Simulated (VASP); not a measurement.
# PtSe₂: relaxed cell and band gap, by functional

PtSe₂, P-3m1 (no. 164), 3 atoms in the cell.

| Functional | Volume (Å³/atom) | Change from the starting volume (fraction) | Gap, path and mesh (eV) |
|---|---|---|---|
| vdW-DF2 | 24.68 | 0.218 | – |
| rev-vdW-DF2 | 20.54 | 0.014 | 0.00 |
| vdW-DF-cx | 20.05 | -0.011 | 0.00 |
| vdW-DF3-opt1 | 20.23 | -0.002 | 0.00 |
| vdW-DF3-opt2 | 20.40 | 0.006 | 0.00 |

## Input of the first row

INCAR.step1:
```
AGGAC = 0.0
ALGO = Normal
EDIFF = 1E-7
EDIFFG = -0.002
ENCUT = 600
GGA = ML
GGA_COMPAT = False
IBRION = 2
ISIF = 3
ISMEAR = 0
KPAR = 4
LASPH = True
LCHARG = False
LREAL = False
LUSE_VDW = True
LWAVE = False
NELM = 150
NSW = 60
PREC = Accurate
SIGMA = 0.02
ZAB_VDW = -1.8867
```

INCAR.step2, as INCAR.step1 but for:
```
- NSW = 60
+ NSW = 40
```

INCAR.step3, as INCAR.step2 but for:
```
- EDIFFG = -0.002
- IBRION = 2
- ISIF = 3
- NSW = 40
+ ISIF = 2
+ NBANDS = 18
```

KPOINTS:
```
k-points
0
Gamma
  6 6 4
```

KPOINTS_OPT:
```
path GMKGALHA,LM,KH
8
line-mode
reciprocal
 0.0000000000  0.0000000000  0.0000000000  G
 0.5000000000  0.0000000000  0.0000000000  M

 0.5000000000  0.0000000000  0.0000000000  M
 0.3333333333  0.3333333333  0.0000000000  K

 0.3333333333  0.3333333333  0.0000000000  K
 0.0000000000  0.0000000000  0.0000000000  G

 0.0000000000  0.0000000000  0.0000000000  G
 0.0000000000  0.0000000000  0.5000000000  A

 0.0000000000  0.0000000000  0.5000000000  A
 0.5000000000  0.0000000000  0.5000000000  L

 0.5000000000  0.0000000000  0.5000000000  L
 0.3333333333  0.3333333333  0.5000000000  H

 0.3333333333  0.3333333333  0.5000000000  H
 0.0000000000  0.0000000000  0.5000000000  A

 0.5000000000  0.0000000000  0.5000000000  L
 0.5000000000  0.0000000000  0.0000000000  M

 0.3333333333  0.3333333333  0.0000000000  K
 0.3333333333  0.3333333333  0.5000000000  H
```

POSCAR.step1:
```
PtSe2
1.0
    3.7240000000      0.0000000000      0.0000000000
   -1.8620000000      3.2250786037      0.0000000000
    0.0000000000      0.0000000000      5.0620000000
Pt Se
1 2
Direct
    0.0000000000      0.0000000000      0.0000000000
    0.6666666667      0.3333333333      0.7500000000
    0.3333333333      0.6666666667      0.2500000000
```

Commands (each step's output is kept before the next begins):
```
cat potpaw_PBE.64/Pt/POTCAR potpaw_PBE.64/Se/POTCAR > POTCAR
cp INCAR.step1 INCAR
cp POSCAR.step1 POSCAR
mpirun -np 4 vasp_std > vasp.out
cp CONTCAR POSCAR
rm WAVECAR CHG
cp INCAR.step2 INCAR
mpirun -np 4 vasp_std > vasp.out
cp CONTCAR POSCAR
rm WAVECAR CHG
cp INCAR.step3 INCAR
mpirun -np 4 vasp_std > vasp.out
```

Changes of the last row against the first:
```
(all steps)
- GGA = ML
+ GGA = MK
+ PARAM1 = 0.1234568
+ PARAM2 = 0.58
+ IVDW_NL = 4
```

VASP 6.6.1 took 772 s on 4 cores (AMD EPYC 7R13 (Zen 3)), a shared host.
